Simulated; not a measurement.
**Pt: a relaxation**

The task, for Pt: relax the bulk.

Computed with an electronic-structure code (DFT LDA, scalar-relativistic, plane waves, PAW, unless a step's input says otherwise).

1 further run of the same task is left out (set aside as unsound or not needed).

**What was measured.**

From a printed reference work, textbook, for a bulk crystal of Pt at 300 K: lattice constant a 3.9239 Å.

How close the calculation comes is told below.

### Step 1. The starting structure

It takes space group Fm-3m (No. 225, cubic). Conventional cell: a = 3.922 Å, b = 3.922 Å, c = 3.922 Å, α = 90.00°, β = 90.00°, γ = 90.00°. Pt (site symmetry m-3m) has 12 Pt at 2.77 Å as nearest neighbours.

Coordinates:

```cif
data_structure
_symmetry_space_group_name_H-M 'P 1'
_symmetry_Int_Tables_number 1
_cell_length_a 2.7731
_cell_length_b 2.7731
_cell_length_c 2.7731
_cell_angle_alpha 60.000
_cell_angle_beta 60.000
_cell_angle_gamma 60.000
_cell_volume 15.08
loop_
_atom_site_label
_atom_site_type_symbol
_atom_site_fract_x
_atom_site_fract_y
_atom_site_fract_z
_atom_site_occupancy
Pt1 Pt 0.00000 0.00000 0.00000 1
```

The structure comes from the Crystallography Open Database.

### Step 2. A first look at the start

input.yaml reads:

```yaml
crystal:
  lattice:
    - [0.0, 1.9609, 1.9609]
    - [1.9609, 0.0, 1.9609]
    - [1.9609, 1.9609, 0.0]
  atoms:
    - { symbol: Pt, position: [0.0, 0.0, 0.0] }
basis:
  ecutwfc: 420
kpoints:
  mp_grid: { grid: [8, 8, 8] }
hamiltonian:
  xc: lda
scf:
  occupations: { method: gaussian, width: 0.1 }
output:
  forces: true
  stress: true
  eigenvalues: true
```

Run with:

```sh
$ dft run input.yaml --threads 2 --pin off --max-ram 5120MiB --backend cpu --events-out ev --progress --plain --runs-dir out
```

The log of the run:

```text
[... 28 lines left out ...]
SCF 1 converged in 6 iterations: F = -12244.974174 eV  dr2 = 3.76e-12
SCF converged after 6 iterations
Free energy (F): -12244.974174 eV
Harris-Foulkes:  -12244.974174 eV  (|F-HF|=1.82e-12)
Internal energy: -12244.965290 eV  (E = F + TS)
E sigma→0 (E₀):  -12244.969732 eV
Entropy (-TS):   -0.008884 eV (-8.884 meV/atom)
Fermi energy:    22.971562 eV
--- Per-component energies (eV) ---
  E_band       = -136.058738
  E_kinetic    = 638.123912
  E_local      = -1466.824742  (includes V_loc(G=0)·N_el)
  E_nonlocal   = 206.656851
  E_hartree    = 541.771916
  E_xc         = -260.516679
  E_vxc        = -302.906027  (∫ρ·V_xc dr)
  E_paw        = -9177.499256  (= ΣΔE_a)
  E_vpaw       = -294.652803  (= ΣTr[D̂ρ^β])
  E_aug_tail   = 0.000182  (compensation charges beyond the density's cutoff)
  E_ewald      = -2727.141345
  E_core_change = 0.463869  (= ΣΔE_core)
  E_smearing   = -0.008884  (= −TS)
  E_closure    = 0.000000  (closes the sum)
  Σ components = -12244.974174   (vs F -12244.974174, Δ=0.00e0)
--- Forces (eV/Å), atoms counted from 1 ---
  atom   1  Pt     0.00000000    -0.00000000     0.00000000
  max |Σ_I F_I| component: 7.19e-33 eV/Å
--- Stress (GPa, compression-positive) ---
       -6.831437       0.000000      -0.000000
        0.000000      -6.831437      -0.000000
       -0.000000      -0.000000      -6.831437
  P = ⅓ Tr σ = -6.8314 GPa (-68.314 kbar)
--- Band table (eV; the first three rows and the last of 29) ---
  k-point 0: bands = ["-75.6529", "-29.5317", "-29.5317", "-29.5317", "12.7383", "19.1877", "19.1877", "19.1877", "21.3742", "21.3742", "37.6811", "42.5629", "42.5629"]
  k-point 1: bands = ["-75.6480", "-29.6026", "-29.5419", "-29.5419", "13.3519", "18.9471", "19.4086", "19.4086", "21.2730", "21.2730", "38.5663", "40.1333", "43.4908"]
  k-point 2: bands = ["-75.6363", "-29.7715", "-29.5665", "-29.5665", "14.7913", "18.8448", "19.5686", "19.5686", "21.5490", "21.5490", "36.3015", "39.4034", "45.5536"]
  k-point 28: bands = ["-75.6089", "-29.8466", "-29.8466", "-29.7140", "17.3375", "18.4316", "18.4316", "20.9952", "23.4987", "30.0344", "31.2747", "31.2747", "35.0892"]
```

It took 0.34 s on 2 threads of Arm Neoverse V2, shared host; peak memory 0.24 GiB.

From the probe: pressure -6.8 GPa, largest force 0.00 eV/Å, gap on this mesh none (metal). The gap decides the next run's mesh: 18×18×18 points.

### Step 3. The relaxation

Changes to input.yaml since step 2:

```diff
@@ -10,3 +10,3 @@
 kpoints:
-  mp_grid: { grid: [8, 8, 8] }
+  mp_grid: { grid: [18, 18, 18] }
 hamiltonian:
@@ -19 +19,10 @@
   eigenvalues: true
+  write_density: true
+  write_potential: true
+  elf: true
+  volumetric_format: npy
+relax:
+  adjacent_minimum: "off"
+  f_tol: 0.005
+  max_steps: 80
+  cell: { stress_tol: 0.05 }
```

Run with:

```sh
$ dft run input.yaml --threads 2 --pin off --max-ram 5120MiB --backend cpu --events-out ev --progress --plain --runs-dir out
```

The log of the run:

```text
Warning: RAYON_NUM_THREADS=2 ignored (pool sized by the plan → 2); use --threads N
Engine: dft, aarch64-unknown-linux-gnu
Pseudopotentials: kind: paw
Pseudopotential: Pt, paw, valence charge 18, recommended cutoff 420 eV (normal), Pt.paw
Functional definition: SPW92
  exchange = slater_x
  correlation = pw_c
Crystal: 1 atoms, lattice volume = 15.080 Å³
Basis set: ecut = 420 eV, 283 PW (Γ)
Bands: 13, of which v1, the nominal top of the filled ones, is band 9 counted from 1 (8 counted from 0)
Symmetry: 48 space group operations
Space group: Fm-3m (ITA 225), of the structure as read, at distance tolerance 2.5e-5 Å
k-points: 195 of 5832
Non-local potential: Pt, projectors of the file, l = 0: 3, l = 1: 2, l = 2: 2, l = 3: 1
PAW form: soft (Blöchl's): semilocal exchange-correlation on the pseudo side does not see the compensation charge
PAW frozen core: Pt, regenerated for the run's functional, and the local potential with it (the file was generated under x = pbe(κ = 0.804, μ = 0.2195149727645171), c = pbe(β = 0.06672455060314922))
PAW one-centre angular grid: Pt, 590 points (default); XC on 64 Gauss nodes
Initial density: superposition of atomic densities (neutral atoms: chi_scale 0, normalization atom), corrected by the library's trained network
Initial wavefunctions: pseudopotential atomic-orbital guess
Functional: x = slater, c = lda
SCF iter   1: F=—  HF=-12244.984602 eV  |F-HF|=—  |Δ(HF+E_count)|=         —  Δρ=6.93e-3  dr2=3.26e-3  ethr=1.77e-3  ⟨swp⟩=5.0  Hψ=14226  notcnv=0
preconditioner: auto → none  [metal: Δε(μ)=0.023 eV  Ē_g=14.204 eV  σ=0.100 eV  W_gap=0.13  n_scr=8 (ndim 8)  ℏωp=30.2 eV  f_vac=0.000  D(μ)=2.13/eV (n_scr^D=26)  sad-step TF]
SCF iter   2: F=—  HF=-12244.983507 eV  |F-HF|=—  |Δ(HF+E_count)|=   1.10e-3  Δρ=3.44e-3  dr2=6.50e-4  ethr=1.81e-5  ⟨swp⟩=1.4  Hψ=4286  notcnv=0
SCF iter   3: F=—  HF=-12244.983355 eV  |F-HF|=—  |Δ(HF+E_count)|=   1.52e-4  Δρ=2.83e-4  dr2=2.08e-6  ethr=3.61e-6  ⟨swp⟩=2.4  Hψ=3352  notcnv=0
SCF iter   4: F=—  HF=-12244.983357 eV  |F-HF|=—  |Δ(HF+E_count)|=   1.83e-6  Δρ=3.37e-5  dr2=3.63e-8  ethr=1.16e-8  ⟨swp⟩=2.3  Hψ=4050  notcnv=0
iter 5 did not close the SCF: its close was put off for the readings that it lacked (scf_convergence_deferred on its scf_iter line)
SCF iter   5: F=-12244.983357 eV  HF=-12244.983357 eV  |F-HF|=6.15e-10  |Δ(HF+E_count)|=   1.16e-7  Δρ=3.21e-6  dr2=9.40e-10  ethr=2.02e-10  ⟨swp⟩=2.5  Hψ=3834  notcnv=0
SCF iter   6: F=-12244.983357 eV  HF=-12244.983357 eV  |F-HF|=1.13e-10  |Δ(HF+E_count)|=  2.26e-10  Δρ=9.74e-7  dr2=1.48e-10  ethr=5.22e-12  ⟨swp⟩=3.9  Hψ=12159  notcnv=0
SCF 1 converged in 6 iterations: F = -12244.983357 eV  dr2 = 1.48e-10
relax step   1: F+E_penalty+E_count = -12244.98335691 eV  Δ(F+E_penalty+E_count) = +0.000e0 eV  max|allowed force component| = 0.000e0 eV/Å  Δτ_max = 0.0000 Å  P = -6.247 GPa  Ω = 15.080 Å³  (6 SCF iters, dr2 threshold 1.00e-7 eV, accepted)
Crystal: 1 atoms, lattice volume = 14.174 Å³
Initial density: handed on by an earlier stage of this run
Initial wavefunctions: those handed on with the density
iter 1 solved again at ethr=7.75e-6 eV; its pass at ethr=3.10e-3 eV (dr2=1.39e-3 eV) is discarded
SCF iter   1: F=—  HF=-12244.966181 eV  |F-HF|=—  |Δ(HF+E_count)|=         —  Δρ=4.49e-3  dr2=1.38e-3  ethr=7.75e-6  ⟨swp⟩=1.0  Hψ=17536  notcnv=0
preconditioner: auto → none  [metal: Δε(μ)=0.005 eV  Ē_g=14.912 eV  σ=0.100 eV  W_gap=0.03  n_scr=8 (ndim 8)  ℏωp=31.2 eV  f_vac=0.000  D(μ)=1.91/eV (n_scr^D=26)]
SCF iter   2: F=—  HF=-12244.965914 eV  |F-HF|=—  |Δ(HF+E_count)|=   2.67e-4  Δρ=2.10e-3  dr2=1.91e-4  ethr=7.65e-6  ⟨swp⟩=2.4  Hψ=3364  notcnv=0
SCF iter   3: F=—  HF=-12244.965905 eV  |F-HF|=—  |Δ(HF+E_count)|=   8.30e-6  Δρ=5.64e-4  dr2=2.37e-5  ethr=1.06e-6  ⟨swp⟩=2.4  Hψ=4388  notcnv=0
SCF iter   4: F=—  HF=-12244.965903 eV  |F-HF|=—  |Δ(HF+E_count)|=   2.76e-6  Δρ=5.33e-5  dr2=1.13e-7  ethr=1.32e-7  ⟨swp⟩=2.3  Hψ=3358  notcnv=0
SCF iter   5: F=-12244.965903 eV  HF=-12244.965903 eV  |F-HF|=7.48e-10  |Δ(HF+E_count)|=   6.04e-8  Δρ=4.57e-6  dr2=8.62e-10  ethr=5.56e-10  ⟨swp⟩=7.2  Hψ=13804  notcnv=0
SCF 2 converged in 5 iterations: F = -12244.965903 eV  dr2 = 8.62e-10
relax step   2: F+E_penalty+E_count = -12244.96590271 eV  Δ(F+E_penalty+E_count) = +1.745e-2 eV  max|allowed force component| = 0.000e0 eV/Å  Δτ_max = 0.0000 Å  P = +13.810 GPa  Ω = 14.174 Å³  energy of the carried Pulay correction = +2.727e-4 eV  (5 SCF iters, dr2 threshold 1.00e-7 eV, rejected (line search))
Crystal: 1 atoms, lattice volume = 14.785 Å³
iter 1 solved again at ethr=2.71e-6 eV; its pass at ethr=3.10e-3 eV (dr2=4.87e-4 eV) is discarded
SCF iter   1: F=—  HF=-12244.989933 eV  |F-HF|=—  |Δ(HF+E_count)|=         —  Δρ=3.03e-3  dr2=6.43e-4  ethr=2.71e-6  ⟨swp⟩=2.0  Hψ=18600  notcnv=0
preconditioner: auto → none  [metal: Δε(μ)=0.008 eV  Ē_g=14.444 eV  σ=0.100 eV  W_gap=0.05  n_scr=8 (ndim 8)  ℏωp=30.5 eV  f_vac=0.000  D(μ)=2.07/eV (n_scr^D=26)]
SCF iter   2: F=—  HF=-12244.989820 eV  |F-HF|=—  |Δ(HF+E_count)|=   1.13e-4  Δρ=1.45e-3  dr2=9.84e-5  ethr=2.71e-6  ⟨swp⟩=2.2  Hψ=3340  notcnv=0
SCF iter   3: F=—  HF=-12244.989815 eV  |F-HF|=—  |Δ(HF+E_count)|=   4.45e-6  Δρ=3.89e-4  dr2=1.52e-5  ethr=5.47e-7  ⟨swp⟩=2.4  Hψ=4310  notcnv=0
SCF iter   4: F=—  HF=-12244.989811 eV  |F-HF|=—  |Δ(HF+E_count)|=   3.61e-6  Δρ=3.98e-5  dr2=5.42e-8  ethr=8.42e-8  ⟨swp⟩=2.1  Hψ=3392  notcnv=0
SCF iter   5: F=—  HF=-12244.989811 eV  |F-HF|=—  |Δ(HF+E_count)|=   5.90e-7  Δρ=1.62e-6  dr2=3.17e-10  ethr=3.01e-10  ⟨swp⟩=2.1  Hψ=3354  notcnv=0
SCF iter   6: F=-12244.989811 eV  HF=-12244.989811 eV  |F-HF|=1.82e-12  |Δ(HF+E_count)|=  6.73e-11  Δρ=2.62e-7  dr2=7.98e-12  ethr=1.00e-12  ⟨swp⟩=5.4  Hψ=9926  notcnv=0
SCF 3 converged in 6 iterations: F = -12244.989811 eV  dr2 = 7.98e-12
relax step   3: F+E_penalty+E_count = -12244.98981089 eV  Δ(F+E_penalty+E_count) = -6.454e-3 eV  max|allowed force component| = 0.000e0 eV/Å  Δτ_max = 0.0000 Å  P = -0.564 GPa  Ω = 14.785 Å³  energy of the carried Pulay correction = +8.678e-5 eV  (6 SCF iters, accepted)
Crystal: 1 atoms, lattice volume = 14.757 Å³
iter 1 solved again at ethr=7.41e-9 eV; its pass at ethr=3.10e-3 eV (dr2=1.33e-6 eV) is discarded
SCF iter   1: F=—  HF=-12244.989868 eV  |F-HF|=—  |Δ(HF+E_count)|=         —  Δρ=1.41e-4  dr2=1.54e-6  ethr=7.41e-9  ⟨swp⟩=2.0  Hψ=16186  notcnv=0
preconditioner: auto → none  [metal: Δε(μ)=0.023 eV  Ē_g=14.467 eV  σ=0.100 eV  W_gap=0.13  n_scr=8 (ndim 8)  ℏωp=30.6 eV  f_vac=0.000  D(μ)=2.06/eV (n_scr^D=26)]
SCF iter   2: F=—  HF=-12244.989867 eV  |F-HF|=—  |Δ(HF+E_count)|=   3.25e-7  Δρ=6.71e-5  dr2=2.12e-7  ethr=7.41e-9  ⟨swp⟩=2.1  Hψ=3383  notcnv=0
SCF iter   3: F=-12244.989867 eV  HF=-12244.989867 eV  |F-HF|=6.29e-9  |Δ(HF+E_count)|=   1.89e-8  Δρ=2.13e-5  dr2=2.85e-8  ethr=5.56e-10  ⟨swp⟩=7.1  Hψ=13145  notcnv=0
SCF 4 converged in 3 iterations: F = -12244.989867 eV  dr2 = 2.85e-8
relax step   4: F+E_penalty+E_count = -12244.98986734 eV  Δ(F+E_penalty+E_count) = -5.645e-5 eV  max|allowed force component| = 0.000e0 eV/Å  Δτ_max = 0.0000 Å  P = +0.028 GPa  Ω = 14.757 Å³  energy of the carried Pulay correction = +9.530e-5 eV  (3 SCF iters, dr2 threshold 1.00e-7 eV, accepted)
Initial wavefunctions: pseudopotential atomic-orbital guess (no wavefunctions were taken with the density)
iter 1 solved again at ethr=2.18e-8 eV; its pass at ethr=3.10e-3 eV (dr2=3.92e-6 eV) is discarded
SCF iter   1: F=—  HF=-12244.989766 eV  |F-HF|=—  |Δ(HF+E_count)|=         —  Δρ=4.96e-5  dr2=7.87e-8  ethr=2.18e-8  ⟨swp⟩=2.7  Hψ=20318  notcnv=0
SCF iter   2: F=—  HF=-12244.989767 eV  |F-HF|=—  |Δ(HF+E_count)|=   1.36e-6  Δρ=2.23e-5  dr2=1.44e-8  ethr=4.37e-10  ⟨swp⟩=1.2  Hψ=2720  notcnv=0
SCF iter   3: F=—  HF=-12244.989767 eV  |F-HF|=—  |Δ(HF+E_count)|=   2.21e-9  Δρ=1.84e-6  dr2=3.25e-10  ethr=8.03e-11  ⟨swp⟩=2.9  Hψ=4191  notcnv=0
SCF iter   4: F=-12244.989767 eV  HF=-12244.989767 eV  |F-HF|=7.28e-12  |Δ(HF+E_count)|=  1.09e-10  Δρ=6.63e-7  dr2=9.87e-12  ethr=1.00e-12  ⟨swp⟩=4.0  Hψ=11664  notcnv=0
SCF 5 converged in 4 iterations: F = -12244.989767 eV  dr2 = 9.87e-12
relax step   5: F+E_penalty+E_count = -12244.98976701 eV  Δ(F+E_penalty+E_count) = +1.003e-4 eV  max|allowed force component| = 0.000e0 eV/Å  Δτ_max = 0.0000 Å  P = +0.032 GPa  Ω = 14.757 Å³  stress off target by 3.18e-2 GPa  SCF on the basis re-selected at this cell (its energy is not comparable with the rows above)  (4 SCF iters)
basis re-selected at this cell: Δ(F+E_penalty+E_count) = +1.003e-4 eV, ΔP = +0.004 GPa vs the last step (what re-selecting the basis moved, of the pressure what is left beyond the Pulay correction that the steps carried, after the strain that the cell walked since its last selection, with what the two solves' SCF thresholds leave and, on support functions, any second-order correction that the steps lacked; it is no measure of the basis error at this ecutwfc). This SCF's stress stands 3.18e-2 GPa from its target on what of the cell is left free (relax.cell.stress_tol is 5.00e-2 GPa) and its largest allowed force component is 0.00e0 eV/Å (relax.f_tol is 5.00e-3 eV/Å): within both
SCF converged after 4 iterations
Free energy (F): -12244.989767 eV
Harris-Foulkes:  -12244.989767 eV  (|F-HF|=7.28e-12)
Internal energy: -12244.979462 eV  (E = F + TS)
E sigma→0 (E₀):  -12244.984614 eV
Entropy (-TS):   -0.010305 eV (-10.305 meV/atom)
Fermi energy:    23.722382 eV
--- Per-component energies (eV) ---
  E_band       = -125.115216
  E_kinetic    = 639.298237
  E_local      = -1439.271974  (includes V_loc(G=0)·N_el)
  E_nonlocal   = 206.842915
  E_hartree    = 533.147780
  E_xc         = -260.903100
  E_vxc        = -303.410032  (∫ρ·V_xc dr)
  E_paw        = -9177.665499  (= ΣΔE_a)
  E_vpaw       = -294.869987  (= ΣTr[D̂ρ^β])
  E_aug_tail   = 0.000161  (compensation charges beyond the density's cutoff)
  E_ewald      = -2746.891851
  E_core_change = 0.463869  (= ΣΔE_core)
  E_smearing   = -0.010305  (= −TS)
  E_closure    = -0.000000  (closes the sum)
  Σ components = -12244.989767   (vs F -12244.989767, Δ=0.00e0)
--- Forces (eV/Å), atoms counted from 1 ---
  atom   1  Pt    -0.00000000     0.00000000     0.00000000
  max |Σ_I F_I| component: 4.93e-32 eV/Å
--- Stress (GPa, compression-positive) ---
        0.031829      -0.000000       0.000000
       -0.000000       0.031829      -0.000000
       -0.000000      -0.000000       0.031829
  P = ⅓ Tr σ = 0.0318 GPa (0.318 kbar)
--- Band table (eV; the first three rows and the last of 195) ---
  k-point 0: bands = ["-74.9997", "-28.8705", "-28.8705", "-28.8705", "13.1761", "19.7587", "19.7587", "19.7587", "22.0289", "22.0289", "38.2983", "43.3034", "43.3034"]
  k-point 1: bands = ["-74.9986", "-28.8864", "-28.8727", "-28.8727", "13.3040", "19.7004", "19.8105", "19.8105", "21.9990", "21.9990", "38.4993", "42.6440", "43.5000"]
  k-point 2: bands = ["-74.9954", "-28.9322", "-28.8793", "-28.8793", "13.6759", "19.5510", "19.9464", "19.9464", "21.9350", "21.9350", "39.0488", "41.2576", "44.0720"]
  k-point 194: bands = ["-74.9505", "-29.2380", "-29.1870", "-29.0682", "17.7643", "18.5314", "19.4579", "21.7107", "24.2379", "30.9152", "31.3632", "32.7381", "35.9705"]
--- Relaxed structure (4 steps of the walk, 3 accepted, 1 SCFs on fresh bases) ---
  F+E_penalty+E_count = -12244.98976701 eV   max|allowed force component| = 0.000e0 eV/Å   (the final SCF, on the basis selected at the relaxed cell)
  cell:  # Å, volume = 14.7569 Å³
    - [-2.8024546180925743e-34, 1.946800876197082, 1.946800876197082]
    - [1.946800876197082, -1.5923037602798719e-34, 1.946800876197082]
    - [1.946800876197082, 1.946800876197082, -1.7833802115134566e-34]
  atoms:
    - { symbol: Pt, position: [0.0, 0.0, 0.0] }
```

Run time: 4.9 s. Hardware: 2 threads of Arm Neoverse V2, shared host; peak memory 0.31 GiB.

Step by step:

| step | E - E(step 1) (eV/cell) | largest force component (eV/Å) | pressure (GPa) | volume (Å³) |
| --- | --- | --- | --- | --- |
| 1 | 0.0000 | 0.0000 | -6.25 | 15.08 |
| 2 | 0.0175 | 0.0000 | 13.81 | 14.17 |
| 3 | -0.0065 | 0.0000 | -0.56 | 14.79 |
| 4 | -0.0065 | 0.0000 | 0.03 | 14.76 |
| 5 | -0.0064 | 0.0000 | 0.03 | 14.76 |

Step 1 is the start. Step 5 repeats the geometry before it on a plane-wave basis chosen anew for that cell, so its energy need not be comparable with the rows above. Step 2 was tried and not accepted.

Lengths and angles in the start's conventional setting:

|  | before | after | change |
| --- | --- | --- | --- |
| a (Å) | 3.922 | 3.894 | -0.7 % |
| b (Å) | 3.922 | 3.894 | -0.7 % |
| c (Å) | 3.922 | 3.894 | -0.7 % |
| volume (Å³/atom) | 15.08 | 14.76 | -2.1 % |
| shortest distance (Å) | 2.773 | 2.753 | -0.7 % |
| space group (0.01 Å) | Fm-3m | Fm-3m | same |

The run keeps the 48 symmetry operations of the start, so it could not have lowered the symmetry.

Axes a, b and c in the maps are those of this run's conventional cell (a, b, c = 3.894, 3.894, 3.894 Å).

Density in a lattice plane of the grid's cell (edges 3.89 and 3.89 Å, at 0.000 of the third edge), which holds Pt.

Values in e/Å³, 12 rows by 12 columns:
```
 9.75  7.46  3.22  0.74  0.30  0.19  0.17  0.19  0.30  0.73  3.23  7.46
 4.56  3.22  1.33  0.49  0.32  0.30  0.31  0.30  0.32  0.49  1.33  3.23
 0.93  0.74  0.49  0.40  0.49  0.74  0.93  0.73  0.49  0.39  0.49  0.73
 0.31  0.30  0.32  0.49  1.33  3.22  4.56  3.23  1.33  0.49  0.32  0.30
 0.17  0.19  0.30  0.74  3.22  7.46  9.75  7.46  3.23  0.73  0.30  0.19
 0.14  0.17  0.31  0.93  4.56  9.75 12.01  9.75  4.56  0.93  0.31  0.17
 0.17  0.19  0.30  0.73  3.23  7.46  9.75  7.46  3.22  0.74  0.30  0.19
 0.31  0.30  0.32  0.49  1.33  3.23  4.56  3.22  1.33  0.49  0.32  0.30
 0.93  0.73  0.49  0.39  0.49  0.73  0.93  0.74  0.49  0.40  0.49  0.74
 4.56  3.23  1.33  0.49  0.32  0.30  0.31  0.30  0.32  0.49  1.33  3.22
 9.75  7.46  3.23  0.73  0.30  0.19  0.17  0.19  0.30  0.74  3.22  7.46
12.01  9.75  4.56  0.93  0.31  0.17  0.14  0.17  0.31  0.93  4.56  9.75
```
Columns run along the first of these edges and rows up along the second, over one cell in 12 and 12 even steps from the bottom left corner. Atoms in the plane (fractional): Pt at (0.00, 0.00), Pt at (0.50, 0.50).

ELF in the same plane.

Ten even steps from '0' (0.12) to '9' (0.68):
```
999986421100000112468999
999865321100000112356899
998653222111111122235689
765432222222222222223456
443322222334443322222334
222222223456765432222222
111122235689998653222111
000112356899999865321100
000112468999999986421100
000112468999999986421100
000112468999999986421100
000112356899999865321100
111122235689998653222111
222222223456765432222222
443322222334443322222334
765432222222222222223456
998653222111111122235689
999865321100000112356899
999986421100000112468999
999986421100000112468999
```
Columns run along the first of these edges and rows up along the second, over one cell in 24 and 20 even steps from the bottom left corner. Atoms in the plane (fractional): Pt at (0.00, 0.00), Pt at (0.50, 0.50).

Both are smooth fields of the valence electrons: close to the nuclei they are not physical.

### Step 4. Summary of results

```
                         quantity                                                                      value
bulk: relaxed cell (conventional)  a = 3.894 Å, b = 3.894 Å, c = 3.894 Å, α = 90.00°, β = 90.00°, γ = 90.00°
       bulk: space group (0.01 Å)                                                            Fm-3m (No. 225)
                     bulk: volume                                                              14.76 Å³/atom
```

What this shows: Relaxation lowered the bulk's volume by 2.1 %. LDA usually gives cells that are too small. Measured lattice constant a of Pt: 3.9239 Å (300 K; a printed reference work, textbook). This calculation gives 3.894 Å (-0.8 %). That is the cell relaxed with LDA, without thermal expansion or zero-point motion. The runs treat Pt without spin-orbit coupling.
